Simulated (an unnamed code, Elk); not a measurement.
# Do two all-electron codes agree on Pb?

```
Pb
1.0
     0.00000    2.46980    2.46980
     2.46980    0.00000    2.46980
     2.46980    2.46980    0.00000
Pb
1
Direct
  0.00000 0.00000 0.00000
```

Structure: COD 9012959, as refined from experiment and not relaxed. It is an old determination, and later ones may differ.

Spin–orbit coupling is left out, though it moves levels of the heavy atoms by tenths of an eV or more.

Levels of theory: DFT, PBE, all-electron LAPW, scalar-relativistic (unnamed code); DFT, PBE, all-electron APW+lo, Dirac cores, scalar-relativistic bands (Elk 11.2.3 with local patches).

For LAPW: a Γ-centred 13×13×13 k mesh, Fermi–Dirac smearing of 0.08 eV, basis error target 0.25 meV/atom, no spin polarisation. Elk uses a Γ-centred 10×10×10 k mesh, Fermi–Dirac smearing of 0.0544 eV, R·Kmax = 8 on the mean sphere radius, lmax = 10.

Levels are in eV from the Fermi level of each run, named by the unnamed code's filling and matched by band index.

Problem. Give the gap or its absence and band levels at some symmetry points as each program finds them.

Solution. Gap: none: bands cross the Fermi level, a metal.
```json
{"quantity": "third level below zero at U (0.625, 0.250, 0.625)", "unnamed code": "-6.858", "Elk": "-6.838", "difference": "+0.020"}
{"quantity": "highest filled level at U (0.625, 0.250, 0.625)", "unnamed code": "-1.320", "Elk": "-1.289", "difference": "+0.031"}
{"quantity": "lowest empty level at U (0.625, 0.250, 0.625)", "unnamed code": "2.911", "Elk": "2.949", "difference": "+0.038"}
{"quantity": "third level below zero at X (0.500, 0.000, 0.500)", "unnamed code": "-16.852", "Elk": "-16.760", "difference": "+0.092"}
{"quantity": "highest filled level at X (0.500, 0.000, 0.500)", "unnamed code": "-3.379", "Elk": "-3.355", "difference": "+0.024"}
{"quantity": "lowest empty level at X (0.500, 0.000, 0.500)", "unnamed code": "1.975", "Elk": "2.010", "difference": "+0.035"}
{"quantity": "third level below zero at L (0.500, 0.500, 0.500)", "unnamed code": "-16.887", "Elk": "-16.793", "difference": "+0.094"}
{"quantity": "highest filled level at L (0.500, 0.500, 0.500)", "unnamed code": "-4.320", "Elk": "-4.294", "difference": "+0.026"}
{"quantity": "lowest empty level at L (0.500, 0.500, 0.500)", "unnamed code": "5.536", "Elk": "5.596", "difference": "+0.060"}
```

Problem. How closely do the listed levels (all under 8 eV) agree, and where least?

Solution. On average within 47 meV; the largest difference is 94 meV, for the third level below zero at L (0.500, 0.500, 0.500). Mesh, smearing or basis can differ between the runs, so the differences give a measure of numerical error and don't rank the programs.

Wall time: unnamed code, 10 s on one thread (processor not recorded). Time covers all that its run computed. Some hosts were shared with other jobs. The unnamed code was a development build.
